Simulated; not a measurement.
Set up this calculation, as the native input.

```
Task                : single point
Functional          : PBE
Potentials or basis : built-in PAW
Cutoff              : 420 eV (not typed: the program's choice for these potentials)
k mesh              : 7 × 7 × 5
Occupations         : fermi-dirac, width 0.05 eV
Spin                : no spin polarisation
```

Crystal: Mg2Ge.

```
Ge Mg
1.0
     4.73686    0.00000    0.00000
    -2.36843    4.10224    0.00000
     0.00000    0.00000    6.09887
Ge Mg
2 4
Direct
  0.33333 0.66667 0.25000
  0.66667 0.33333 0.75000
  0.33333 0.66667 0.75000
  0.66667 0.33333 0.25000
  0.00000 0.00000 0.50000
  0.00000 0.00000 0.00000
```

The cell comes from a database or a generator and needn't be the stable form of this composition.

The input as run:

input.yaml

```yaml
crystal:
  lattice:
    - [4.7368599592, 0.0, 0.0]
    - [-2.3684299796, 4.1022410589, 0.0]
    - [0.0, 0.0, 6.098868]
  atoms:
    - { symbol: Ge, position: [0.3333333333, 0.6666666667, 0.25] }
    - { symbol: Ge, position: [0.6666666667, 0.3333333333, 0.75] }
    - { symbol: Mg, position: [0.3333333333, 0.6666666667, 0.75] }
    - { symbol: Mg, position: [0.6666666667, 0.3333333333, 0.25] }
    - { symbol: Mg, position: [0.0, 0.0, 0.5] }
    - { symbol: Mg, position: [0.0, 0.0, 0.0] }
hamiltonian:
  xc: pbe
  pseudopotentials: { kind: paw }
kpoints:
  mp_grid: { grid: [7, 7, 5] }
scf:
  occupations: { method: fermi_dirac, width: 0.05 }
output:
  forces: true
  stress: true
  eigenvalues: true
```

Potentials or basis: built-in PAW.

Run with:

```bash
$ dft run input.yaml --threads 2 --pin off --max-ram 5120MiB --backend cpu --events-out ev --progress --plain --runs-dir out
```

It gave:

```yaml
Pressure: 0.1 GPa
Band_gap_on_the_k_mesh: none (metal or under the smearing width)
```

Wall time 3.9 s on 2 threads of Intel(R) Xeon(R) Platinum 8488C (Sapphire Rapids), on a shared host, peak memory 0.48 GiB.
